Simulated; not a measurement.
Crystal: MnAu.

```xyz
2
Lattice="3.1887 0.0000 0.0000 0.0000 3.1887 0.0000 0.0000 0.0000 3.3099" Properties=species:S:1:pos:R:3 pbc="T T T"
Au    0.0000    0.0000    0.0000
Mn    1.5944    1.5944    1.6549
```

The cell comes from a database or a generator and needn't be the stable form of this composition.

Base run:

- Program: an electronic-structure code
- Functional: PBEsol
- Potentials or basis: all-electron LAPW, scalar-relativistic
- Cutoff: 248 eV
- Density cutoff: 992 eV
- Basis error allowed: 0.001 eV/atom
- k mesh: 8 × 8 × 8
- Occupations: fermi-dirac, width 0.05 eV
- Spin: collinear spin, ferromagnetic start
- Starting moments: [0.0, 4.0] μB

Its results: pressure -7.8 GPa; net moment 4.11 μB per cell; site moments Au +0.07; Mn +3.99 μB.

Q: After a change of settings the same cell gave: pressure -1.6 GPa; net moment 4.44 μB per cell; site moments Au +0.04; Mn +4.32 μB. Which change was it?
A. potentials or basis from all-electron LAPW, scalar-relativistic to all-electron LAPW, non-relativistic
B. hubbard terms from none to Au d U = 2 eV, Mn d U = 2 eV
C. potentials or basis from all-electron LAPW, scalar-relativistic to all-electron LAPW, inner shells corrected to Dirac's equation
D. functional from PBEsol to LDA

A: B.

Caveats: the magnetic state may not be the lowest (some runs); U is the effective U less J, on atomic orbitals that reach past the spheres (some runs); the U is typed as a test and isn't derived for this compound (some runs).

Not every run made on this cell is shown here.

Cost: 9 timed runs behind this (inputs of 2 atoms) needed 22 s to 2 min of wall time each (median 39 s), on 2 threads of Arm Neoverse V2 or Intel Xeon at 2.5 GHz (Skylake/Cascade Lake). Among them: PBEsol band structure (4 runs), 22 to 35 s each; LDA band structure, 2 min. This isn't a like-for-like benchmark. The hosts were shared, so the times are rough. The program was a development build.
